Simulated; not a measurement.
Space group R-3m:H (No. 166). a = 2.810 Å, b = 2.810 Å, c = 17.698 Å, α = 90.00°, β = 90.00°, γ = 120.00°
```tsv
atom	site	symmetry	x	y	z
Co	3b	-3m	0.3333	0.6667	0.1667
Pt	3a	-3m	0.6667	0.3333	0.3333
O	6c	3m	0.6667	0.3333	0.2213
```

Equation of state of this CoPtO$_{2}$ structure (not necessarily the ground state), with shape and atoms relaxed at each volume where symmetry leaves them free. It has no gap at any of these volumes. Theory: DFT PBEsol, scalar-relativistic, plane waves, PAW.

Cutoff 420 eV; k points 8×8×8 on the computed 16-atom cell (Γ-centred); Gaussian smearing, width 0.10 eV; no spin polarisation.

```json
{"V (Å³/atom)": "8.877", "E − E(largest V) (meV/atom)": "82.80", "P (GPa)": "45.14"}
{"V (Å³/atom)": "9.180", "E − E(largest V) (meV/atom)": "11.54", "P (GPa)": "30.73"}
{"V (Å³/atom)": "9.482", "E − E(largest V) (meV/atom)": "-34.72", "P (GPa)": "18.64"}
{"V (Å³/atom)": "9.785", "E − E(largest V) (meV/atom)": "-60.06", "P (GPa)": "8.51"}
{"V (Å³/atom)": "10.088", "E − E(largest V) (meV/atom)": "-67.84", "P (GPa)": "0.00"}
{"V (Å³/atom)": "10.390", "E − E(largest V) (meV/atom)": "-60.87", "P (GPa)": "-7.15"}
{"V (Å³/atom)": "10.693", "E − E(largest V) (meV/atom)": "-41.54", "P (GPa)": "-13.13"}
{"V (Å³/atom)": "11.096", "E − E(largest V) (meV/atom)": "0.00", "P (GPa)": "-19.60"}
```

**Question.** Fit a third-order Birch–Murnaghan equation to E(V).

**Answer.** V0 = 10.09 Å³/atom, B0 = 259 GPa, B0' = 4.8.

Spin-orbit coupling is left out, which matters for the bands of heavy elements.

Cost: 8 runs of about 59 core-minutes in all, on Intel Xeon 6975P-C (Granite Rapids) (shared hosts).